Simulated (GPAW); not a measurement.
Crystal: Au.

```xyz
1
Lattice="0.0000 2.0350 2.0350 2.0350 0.0000 2.0350 2.0350 2.0350 0.0000" Properties=species:S:1:pos:R:3 pbc="T T T"
Au    0.0000    0.0000    0.0000
```

| Quantity | Value |
| --- | --- |
| Program | GPAW 26.7.0 |
| Task | relaxation of cell and atoms |
| Functional | PBEsol |
| Potentials or basis | PAW data sets generated in the run's folder for this functional |
| Cutoff | 600 eV |
| Basis | pw |
| k mesh | 11 × 11 × 11 |
| Occupations | fermi-dirac, width 0.05 eV |
| Spin | no spin polarisation |

At the start: pressure 4.7 GPa; volume 16.85 Å³/atom.

Task: How do energy, volume and symmetry change on relaxing?

Result: Over 3 steps the energy falls by 6.3 meV/atom and the volume is 17.28 Å³/atom (+2.5 %); space group Fm-3m (No. 225, to 0.05 Å).

Step by step:
```
step  energy change (eV)  largest force (eV/Å)  pressure (GPa)  volume (Å³)
   1              0.0000                0.0000            4.67        16.85
   2             -0.0062                0.0000            0.70        17.21
   3             -0.0063                0.0000            0.03        17.28
```

Final structure:
```yaml
crystal:
  lattice:
    - [0.00000, 2.05191, 2.05191]
    - [2.05191, 0.00000, 2.05191]
    - [2.05191, 2.05191, 0.00000]
  atoms:
    - { symbol: Au, position: [0.00000, 0.00000, 0.00000] }
```

Caveat: with this Au data set, volumes or pressures lay over 1.5 % or 2 GPa off other programs in two to four cells of ten; the real-space grid changes only in steps as the cell moves.

Cost: the PBEsol cell relaxation behind this took 34 s on one thread of Arm Neoverse V1. The host was shared, so the time is rough.
